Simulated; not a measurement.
# Where the states of AgI lie

```yaml
crystal:
  lattice:
    - [0.00000, 3.08450, 3.08450]
    - [3.08450, 0.00000, 3.08450]
    - [3.08450, 3.08450, 0.00000]
  atoms:
    - { symbol: Ag, position: [0.00000, 0.00000, 0.00000] }
    - { symbol: I, position: [0.50000, 0.50000, 0.50000] }
```

The cell is the one relaxed in the Materials Project (mp-22919), not relaxed further here; entries there can be hypothetical.

Spin–orbit coupling is left out, though it moves levels of the heavy atoms by tenths of an eV or more.

These are results of an electronic-structure code, DFT, LDA, all-electron LAPW, scalar-relativistic, not measurements.

Sampling and basis: a Γ-centred 9×9×9 k mesh, Fermi–Dirac smearing of 0.03 eV, basis error target 0.25 meV/atom, no spin polarisation.

States per eV and cell, averaged over 0.4 eV, from -5.1 to 3.9 eV, with energies (bin centres) from the valence-band top; empty bins are left out. The partial columns, the largest 3 alone, are projections on Löwdin-orthogonalised atomic shells (those that the program's projection atoms carry: the occupied ones and, for some elements, an empty d or f shell; other empty shells have no column), summed over atoms of an element. Weights on diffuse s and p shells depend on that basis and aren't pure angular character.

| E (eV) | total | Ag 4d | I 5p | Ag 5s |
| --- | --- | --- | --- | --- |
| -5.0 | 0.08 | 0.01 | 0.05 | 0.02 |
| -4.6 | 1.56 | 0.38 | 0.88 | 0.28 |
| -4.2 | 2.63 | 0.86 | 1.45 | 0.30 |
| -3.8 | 7.25 | 4.55 | 2.60 | 0.05 |
| -3.4 | 3.40 | 2.70 | 0.66 | 0.01 |
| -3.0 | 10.08 | 9.87 | 0.15 | 0.01 |
| -2.6 | 4.32 | 3.15 | 0.80 | 0.31 |
| -2.2 | 1.97 | 0.85 | 0.94 | 0.12 |
| -1.8 | 1.92 | 0.63 | 1.18 | 0.07 |
| -1.4 | 2.25 | 0.59 | 1.56 | 0.05 |
| -1.0 | 1.83 | 0.49 | 1.27 | 0.03 |
| -0.6 | 1.70 | 0.46 | 1.18 | 0.02 |
| -0.2 | 1.01 | 0.28 | 0.72 | 0.00 |
| 0.6 | 0.02 | 0.00 | 0.00 | 0.02 |
| 1.0 | 0.13 | 0.00 | 0.01 | 0.11 |
| 1.4 | 0.25 | 0.00 | 0.04 | 0.18 |
| 1.8 | 0.37 | 0.00 | 0.07 | 0.25 |
| 2.2 | 0.54 | 0.01 | 0.12 | 0.34 |
| 2.6 | 0.90 | 0.01 | 0.21 | 0.53 |
| 3.0 | 1.11 | 0.02 | 0.26 | 0.61 |
| 3.4 | 1.34 | 0.01 | 0.25 | 0.57 |
| 3.8 | 0.33 | 0.00 | 0.05 | 0.11 |

Q: Which of the resolved shells contributes most in the top eV of the valence band?

A: I 5p, with 70 % of all states there; Ag 4d follows with 27 %.

Q: Where is the centre of the filled Ag 4d states between -14 eV and the top of the filled states?

A: -2.98 eV from the valence-band top.

The run behind this (2 atoms in its input) took 17 s of wall time on one thread (processor not recorded). The program was a development build.
